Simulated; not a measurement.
**HgTe under changes of volume**

One of the cells (28.929 Å³/atom); the others are scaled copies at fixed shape and fractional positions:

```
CELL_PARAMETERS angstrom
-3.04560 3.04560 1.55941
3.04560 -3.04560 1.55941
3.04560 3.04560 -1.55941
ATOMIC_POSITIONS crystal
Hg 0.75000 0.25000 0.50000
Te 0.00000 0.00000 0.00000
```

Measurements of this composition are mostly on another form, of space group No. 216.

| Quantity | Value |
| --- | --- |
| Program | unnamed code |
| Functional | r2SCAN |
| Potentials or basis | all-electron LAPW, scalar-relativistic |
| Cutoff | 207 eV (chosen from the basis error) |
| Basis error allowed | 0.001 eV/atom |
| k mesh | 10 × 10 × 10 |
| Occupations | fermi-dirac, width 0.05 eV |
| Spin | no spin polarisation |

```tsv
volume (Å³/atom)	energy over the lowest point (meV/atom)	pressure (GPa)
27.193	5.98	2.0
27.772	1.07	0.8
28.351	0.00	-0.2
28.929	?	?
29.508	7.56	-1.9
30.086	15.45	-2.5
30.665	25.64	-3.1
```

What does the run at 28.929 Å³/atom give?

Energy over the lowest point 2.30 meV/atom; pressure -1.1 GPa.

Worked out: A Birch-Murnaghan fit of order 3 (a polynomial in V^(-2/3)) to the other rows has its minimum at 28.24 Å³/atom with B0 = V·E''(V) = 47 GPa and B' = 5.2 at fixed shape and positions, which overstates the stiffness. It gives 2.29 meV/atom at 28.929 Å³/atom, against the run's 2.30, and -dE/dV = -1.1 GPa, against -1.1.

Energies are extrapolated to zero smearing.

Timing: 7 timed runs behind this (r2SCAN single point; inputs of 2 atoms) took 66 to 69 s of wall time each (median 69 s), on one thread of Arm Neoverse V2. Launch command: `dft run input.yaml --threads 1 --pin off --max-ram 3072MiB --backend cpu --events-out ev --progress --plain --runs-dir out`. The hosts were shared, and the program was a development build.
